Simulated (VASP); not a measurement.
# MoSe2 in VASP: further runs, part 2 of 2

VASP 6.6.1.

### Step 3. Relaxation of cell and atoms, PBE

This run uses another cell than the first one, of 66.24 Å³/atom, 1.025 times its volume.

Input file INCAR:

```
SYSTEM = MoSe2
PREC     = Accurate       ! precision mode
ENCUT    = 600            ! plane-wave cutoff, eV
EDIFF    = 1E-6           ! SCF threshold, eV
ISMEAR   = 0              ! smearing method
SIGMA    = 0.03           ! smearing width, eV
LREAL    = .FALSE.        ! projectors in reciprocal space
LASPH    = .TRUE.         ! aspherical terms in the spheres
NELM     = 80             ! most SCF steps
ALGO     = Normal         ! electronic algorithm
ISIF     = 3              ! what is computed and relaxed
LWAVE    = .FALSE.        ! write WAVECAR
LCHARG   = .FALSE.        ! write CHGCAR
GGA      = PE             ! functional
IBRION   = 2              ! ionic algorithm
NSW      = 90             ! ionic steps
EDIFFG   = -0.01          ! ionic threshold
LATTICE_CONSTRAINTS= .TRUE. .TRUE. .FALSE.
```

Input file KPOINTS:

```
Automatic mesh
0
G
  12 12 1
  0 0 0
```

Input file POSCAR:

```
MoSe2
1.0
    3.2880000000      0.0000000000      0.0000000000
   -1.6440000000      2.8474915300      0.0000000000
    0.0000000000      0.0000000000     21.2250000000
Se Mo
2 1
Direct
    0.3333333300      0.6666666700      0.4240282700
    0.3333333300      0.6666666700      0.5759717300
    0.6666666700      0.3333333300      0.5000000000
```

Potentials or basis: VASP PAW PBE potentials, release 64 (Se, Mo_sv).

Run with:

```sh
$ cat potpaw_PBE.64/Se/POTCAR potpaw_PBE.64/Mo_sv/POTCAR > POTCAR
$ mpirun -np 1 vasp_std > vasp.out
```

Run time: 5.3 min. Hardware: 1 thread of Intel Xeon Platinum 8559C (Emerald Rapids), shared host; peak memory 0.43 GiB.

The run converged. Its results:

- Free energy: -19.9892 eV
- Relaxed volume: 67.55 Å³/atom
- Relaxed cell: a = 3.320 Å, b = 3.320 Å, c = 21.225 Å, α = 90.00°, β = 90.00°, γ = 120.00°
- Space group after relaxing (to 0.05 Å): P-6m2 (No. 187)
- Energy gained by relaxing: 30.5 meV/atom
- Ionic steps: 6
- Largest force after relaxing: 0.006 eV/Å
- Band gap on the k mesh: 1.45 eV, direct

Forces on the atoms (eV/Å):
```
Se   0.000  0.000 -0.006
Se   0.000  0.000  0.006
Mo   0.000  0.000  0.000
```

The path:
```tsv
step	energy change (eV)	largest force (eV/Å)	pressure (GPa)	volume (Å³)
1	0.0000	1.2372	2.30	198.72
2	-0.0230	0.4696	-1.66	213.65
3	-0.0806	0.2585	-0.01	206.54
4	-0.0890	0.1262	0.00	204.53
5	-0.0916	0.0135	0.01	202.78
6	-0.0916	0.0057	0.01	202.66
```

Final structure:
```cif
data_structure
_symmetry_space_group_name_H-M 'P 1'
_symmetry_Int_Tables_number 1
_cell_length_a 3.3204
_cell_length_b 3.3204
_cell_length_c 21.2250
_cell_angle_alpha 90.000
_cell_angle_beta 90.000
_cell_angle_gamma 120.000
_cell_volume 202.66
loop_
_atom_site_label
_atom_site_type_symbol
_atom_site_fract_x
_atom_site_fract_y
_atom_site_fract_z
_atom_site_occupancy
Se1 Se 0.33333 0.66667 0.42130 1
Se2 Se 0.33333 0.66667 0.57870 1
Mo1 Mo 0.66667 0.33333 0.50000 1
```

Levels at points of the mesh, in eV from the valence-band top:
```csv
k point,band 9,band 10,band 11,band 12,band 13,band 14,band 15,band 16,band 17
"(0.00, 0.00, 0.00)",-2.12,-1.82,-1.15,-1.15,-0.25,2.83,2.83,3.06,3.06
"(0.50, 0.00, 0.00)",-3.79,-2.74,-1.87,-0.69,-0.67,1.87,2.28,3.51,3.99
```

PBE gaps usually lie below the measured ones, often by a third to a half. Zero-point motion and thermal expansion aren't in these numbers.

### Step 4. Relaxation of cell and atoms, PBE

This run uses another cell than the first one, of 67.55 Å³/atom, 1.045 times its volume.

INCAR: that of step 3 with these lines changed.

```diff
@@ -3,3 +3,3 @@
 ENCUT    = 600            ! plane-wave cutoff, eV
-EDIFF    = 1E-6           ! SCF threshold, eV
+EDIFF    = 1E-7           ! SCF threshold, eV
 ISMEAR   = 0              ! smearing method
@@ -16,3 +16,3 @@
 NSW      = 90             ! ionic steps
-EDIFFG   = -0.01          ! ionic threshold
+EDIFFG   = -0.005         ! ionic threshold
 LATTICE_CONSTRAINTS= .TRUE. .TRUE. .FALSE.
```

KPOINTS is that of step 3.

Input file POSCAR:

```
MoSe2                                   
1.0
    3.3203957830      0.0000000000      0.0000000000
   -1.6601978915      2.8755471011      0.0000000000
    0.0000000000      0.0000000000     21.2250000000
  Se              Mo            
     2     1
Direct
     0.3333333300000021    0.6666666699999979    0.4212970851427431
     0.3333333300000021    0.6666666699999979    0.5787029148572567
     0.6666666699999979    0.3333333300000021    0.5000000000000000
```

Potentials or basis: VASP PAW PBE potentials, release 64 (Se, Mo_sv).

Run with:

```sh
$ cat potpaw_PBE.64/Se/POTCAR potpaw_PBE.64/Mo_sv/POTCAR > POTCAR
$ mpirun -np 1 vasp_std > vasp.out
```

OUTCAR:

```text
SYSTEM = MoSe2
   PREC = Accurate
   ENCUT = 600
   EDIFF = 1E-7
   ISMEAR = 0
   LREAL = .FALSE.
   LASPH = .TRUE.
   NELM = 80
   ISIF = 3
   GGA = PE
   IBRION = 2
   NSW = 90
   EDIFFG = -0.005

 ion  position               nearest neighbor table
   1  0.333  0.667  0.421-   3 2.54   3 2.54   3 2.54
   2  0.333  0.667  0.579-   3 2.54   3 2.54   3 2.54
   3  0.667  0.333  0.500-   1 2.54   2 2.54   1 2.54   2 2.54   1 2.54   2 2.54

  LATTYP: Found a hexagonal cell.
 ALAT       =     3.3203957830
 C/A-ratio  =     6.3923102507

  Lattice vectors:

[... 182 lines left out ...]
  Direction    XX          YY          ZZ          XY          YZ          ZX
  --------------------------------------------------------------------------------------
  -------------------------------------------------------------------------------------
  Total        0.0189725      0.0189725      0.0006055      0.0000000      0.0000000      0.0000000
  in kB        0.1499950      0.1499950      0.0047869      0.0000000      0.0000000      0.0000000
  external PRESSURE =       0.1015923 kB  Pullay stress =       0.0000000 kB
[... 61 lines left out ...]
--------------------------------------- Ionic step        3  -------------------------------------------

 number of electron      26.0000001 magnetization

 Free energy of the ion-electron system (eV)
  ---------------------------------------------------
  ext. energy  EPLUGINS =         0.00000000
  ---------------------------------------------------
  free energy    TOTEN  =       -19.98960518 eV

  energy without entropy =      -19.98960518  energy(sigma->0) =      -19.98960518

 E-fermi :  -1.6931     XC(G=0):  -3.7189

 val. band max:       -1.9223273746   @ k =   0.3333   0.3333   0.0000
 cond. band min:      -0.4738521650   @ k =   0.3333   0.3333   0.0000
 fundamental gap:      1.4484752096
 Fermi energy:        -1.6931272476

 k-point     1 :       0.0000    0.0000    0.0000
  band No.  band energies     occupation
      1     -62.7662      2.00000
      2     -36.9088      2.00000
      3     -36.7494      2.00000
      4     -36.7494      2.00000
      5     -16.0722      2.00000
      6     -15.0772      2.00000
[... 399 lines left out ...]
  FREE ENERGIE OF THE ION-ELECTRON SYSTEM (eV)
  ---------------------------------------------------
  free  energy   TOTEN  =       -19.9896051842 eV

  energy  without entropy=      -19.9896051842  energy(sigma->0) =      -19.98960518

 reached required accuracy - stopping structural energy minimisation
```

OSZICAR:

```text
N       E                     dE             d eps       ncg     rms          rms(c)
DAV:   1     0.176341013957E+03    0.17634E+03   -0.14007E+04   886   0.134E+03
DAV:   2    -0.880552790991E+01   -0.18515E+03   -0.18306E+03   893   0.260E+02
DAV:   3    -0.208763678611E+02   -0.12071E+02   -0.12009E+02   912   0.632E+01
[... 34 lines left out ...]
DAV:   3    -0.199896065372E+02    0.61848E-05   -0.78508E-05   710   0.439E-02    0.113E-02
DAV:   4    -0.199896044935E+02    0.20437E-05   -0.11999E-05   686   0.251E-02    0.262E-03
DAV:   5    -0.199896048429E+02   -0.34939E-06   -0.69665E-07   815   0.619E-03    0.301E-03
DAV:   6    -0.199896051775E+02   -0.33458E-06   -0.13544E-07   331   0.243E-03    0.355E-04
DAV:   7    -0.199896051842E+02   -0.66730E-08   -0.27279E-08   323   0.134E-03
   3 F= -.19989605E+02 E0= -.19989605E+02  d E =-.320826E-05
```

Wall time 2.8 min (1 thread of Intel Xeon Platinum 8559C (Emerald Rapids), shared host); peak memory 0.44 GiB.

Results:

- Free energy: -19.9896 eV
- Relaxed volume: 67.57 Å³/atom
- Relaxed cell: a = 3.321 Å, b = 3.321 Å, c = 21.225 Å, α = 90.00°, β = 90.00°, γ = 120.00°
- Space group after relaxing (to 0.05 Å): P-6m2 (No. 187)
- Energy gained by relaxing: 0.0 meV/atom
- Ionic steps: 3
- Band gap on the k mesh: 1.45 eV, direct

Final structure:
```
Se Mo
1.0
     3.32086    0.00000    0.00000
    -1.66043    2.87595    0.00000
     0.00000    0.00000   21.22500
Se Mo
2 1
Direct
  0.33333 0.66667 0.42129
  0.33333 0.66667 0.57871
  0.66667 0.33333 0.50000
```
